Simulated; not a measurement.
Field gradients of K3VS4 from run to run

Cell of run 1: a COD entry whose atoms were relaxed with PBE, the cell held.

Space group Pnma (No. 62); a = 9.1430, b = 10.5900, c = 9.1070 Å.

| site | Wyckoff | site symmetry | x | y | z |
| --- | --- | --- | --- | --- | --- |
| K1 | 8d | 1 | 0.0519 | 0.9545 | 0.2078 |
| K9 | 4c | .m. | 0.1398 | 0.2500 | 0.4132 |
| V | 4c | .m. | 0.2170 | 0.2500 | 0.9856 |
| S17 | 4c | .m. | 0.9991 | 0.2500 | 0.0790 |
| S21 | 4c | .m. | 0.1989 | 0.2500 | 0.7497 |
| S25 | 8d | 1 | 0.3314 | 0.0820 | 0.0526 |

One atom of each set is listed.

All runs are DFT with the program (plane waves and PAW, scalar-relativistic unless spin–orbit coupling is named, Γ-centred meshes, Fermi–Dirac smearing where given) in this cell.

Run 1: PBE, atoms relaxed; 420 eV, 3×3×3 k-points, smearing 0.02 eV.
Run 2: r2SCAN, at the relaxed atoms; 500 eV, 3×3×3 k-points, smearing 0.02 eV.
Run 3: LDA, at the relaxed atoms; 420 eV, 3×3×3 k-points, smearing 0.02 eV.

```json
{"run": "1", "S17 V_zz (η)": "0.81 (0.51)", "S21 V_zz (η)": "1.57 (0.48)", "S25 V_zz (η)": "0.78 (0.16)"}
{"run": "2", "S17 V_zz (η)": "1.43 (0.18)", "S21 V_zz (η)": "2.17 (0.36)", "S25 V_zz (η)": "1.31 (0.11)"}
{"run": "3", "S17 V_zz (η)": "?", "S21 V_zz (η)": "?", "S25 V_zz (η)": "?"}
```

V_zz in 10²¹ V/m²; 3 of the 6 sets of like atoms are followed.

**Question.** Estimate the row of run 3.

**Answer.** S17: -0.33 (0.86); S21: 1.02 (0.77); S25: 0.34 (0.32). It lies nearest to run 1, from whose tensors on these sites it differs by 0.61 at most (largest principal value of the difference, on S17). On some sites the largest principal value moves to another axis from run to run, and the sign of V_zz can flip with it.

In run 3 the atoms aren't at the calculated equilibrium (largest force 0.38 eV/Å).

Cost: 3 timed runs behind this (inputs of 32 atoms) took 32 to 79 s of wall time each, on 4 threads of AMD EPYC 7R43 (Zen 3). Launch command: `dft run input.yaml --threads 4 --pin off --max-ram 10240MiB --backend cpu --events-out ev --progress --plain --runs-dir out`. The hosts were shared, and the program was a development build.
